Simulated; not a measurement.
# NaCoO2: the cell at several levels of theory

An exercise on one series of results from a longer session: the logs are not shown, and one member is left open.

Program: an electronic-structure code. PAW datasets, plane waves, zero pressure. (Simulation; spin polarisation is off.)

## The cell

The symmetry is R-3m (No. 166, trigonal); conventional cell a = 2.881 Å, c = 15.440 Å, 9.25 Å³ an atom. Around Na lie 6 O at 2.30 Å; around Co lie 6 O at 1.93 Å; around O lie 3 Co at 1.93 Å and 3 Na at 2.30 Å.

As a file:

```
CELL_PARAMETERS angstrom
1.44068 0.83178 5.14666
-1.44068 0.83178 5.14666
0.00000 -1.66356 5.14666
ATOMIC_POSITIONS crystal
Na 0.00000 0.00000 0.00000
Co 0.50000 0.50000 0.50000
O 0.23059 0.23059 0.23059
O 0.76941 0.76941 0.76941
```

The first run:

Contents of input.yaml:

```yaml
crystal:
  lattice:
    - [1.4406845822, 0.8317796313, 5.146655142]
    - [-1.4406845822, 0.8317796313, 5.146655142]
    - [0.0, -1.6635592627, 5.146655142]
  atoms:
    - { symbol: Na, position: [0.0, 0.0, 0.0] }
    - { symbol: Co, position: [0.5, 0.5, 0.5] }
    - { symbol: O, position: [0.23059294, 0.23059294, 0.23059294] }
    - { symbol: O, position: [0.76940706, 0.76940706, 0.76940706] }
kpoints:
  mp_grid: { grid: [10, 10, 10] }
hamiltonian:
  xc: pbe
scf:
  occupations: { method: fermi_dirac, width: 0.02 }
relax:
  f_tol: 0.005
  cell: {}
```

Command:

```
dft run input.yaml --threads 2 --pin off --max-ram 2211MiB --backend cpu --events-out ev --progress --plain --runs-dir out
```

Among the steps run: Relaxation with PBE; Relaxation with r2SCAN; Relaxing with PBEsol; LDA: cell and atoms; HSE06: cell and atoms.

One of the session's tables, all rows but one given; the rest of the session is left out.

```
 level  a (Å)   c (Å)  volume (Å³/atom)
   PBE  2.927  15.595             9.643
r2SCAN  2.882  15.481             9.276
PBEsol      ?       ?                 ?
   LDA  2.858  15.068             8.882
 HSE06  2.868  15.589             9.254
```

**Question.** Estimate the row for PBEsol.

The run gave: a (Å): 2.890; c (Å): 15.366; volume (Å³/atom): 9.261. In the column «a (Å)» it lies between r2SCAN (2.882) and PBE (2.927).

Wall-clock times with 4 atoms in the input: PBE relaxation, 18 s; LDA relaxation, 20 s; PBEsol relaxation, 20 s; r2SCAN relaxation, 28 s; HSE06 relaxation, 2.8 min. They ran on 2 threads of Arm Neoverse V1. This isn't a like-for-like benchmark. The hosts were shared, so the times are rough. The program was a development build.
